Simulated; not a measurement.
**Nb2O5: field gradients at two levels of theory**

Cell: a COD entry, ions relaxed with PBE at fixed cell.

Space group C2/c (No. 15); a = 12.7300, b = 4.8800, c = 5.5600 Å, β = 105.05°.

```
site  Wyckoff  site symmetry       x       y       z
  Nb       8f              1  0.6396  0.2586  0.2479
  O5       8f              1  0.3922  0.9437  0.0334
  O9       8f              1  0.7943  0.0723  0.3718
 O13       4e              2  0.5000  0.4029  0.2500
```

One atom of each set is listed; the run and its k-mesh use a cell of 14 atoms with edges of 6.82, 6.82, 5.56 Å.

First run. Level of theory: DFT, PBE, plane waves and PAW, scalar-relativistic, 420 eV cutoff, Γ-centred 5×5×5 k-points, Fermi–Dirac smearing 0.02 eV.

```json
{"site": "Nb", "V_zz (10²¹ V/m²)": "6.19", "η": "0.47"}
{"site": "O5", "V_zz (10²¹ V/m²)": "1.24", "η": "0.59"}
{"site": "O9", "V_zz (10²¹ V/m²)": "-3.37", "η": "0.31"}
{"site": "O13", "V_zz (10²¹ V/m²)": "-2.14", "η": "0.87"}
```

Second run. The same atoms and settings, except that the functional is r2SCAN and the cutoff is 500 eV.

**Question.** Given the first result, estimate the second.

**Answer.** 

| site | V_zz | η | change of V_zz |
| --- | --- | --- | --- |
| Nb | 6.06 | 0.47 | -0.13 |
| O5 | 1.28 | 0.73 | +0.04 |
| O9 | -3.51 | 0.34 | -0.14 |
| O13 | -2.23 | 0.96 | -0.09 |

The largest change of V_zz is on O9, from -3.37 to -3.51. The whole tensor moves most on O5, by 0.26 along its most changed direction. In per cent, |V_zz| changes by -2 on Nb, +3 to +4 on O (all sites that start above 0.5).

Without spin–orbit coupling (the program notes it for Nb) the gradients can shift by some per cent, and by up to a factor of two, as the program warns.
For the first run: At this cell the PBE pressure is 5 GPa, so with PBE the cell would grow if it were relaxed.

Of two timed runs behind this (inputs of 14 atoms), the shorter took 14 s of wall time and the longer 21 s, on 4 threads of Intel Xeon Platinum 8488C (Sapphire Rapids). Launch command: `dft run input.yaml --threads 4 --pin off --max-ram 8192MiB --backend cpu --events-out ev --progress --plain --runs-dir out`. The hosts were shared with other jobs. The program was a development build.
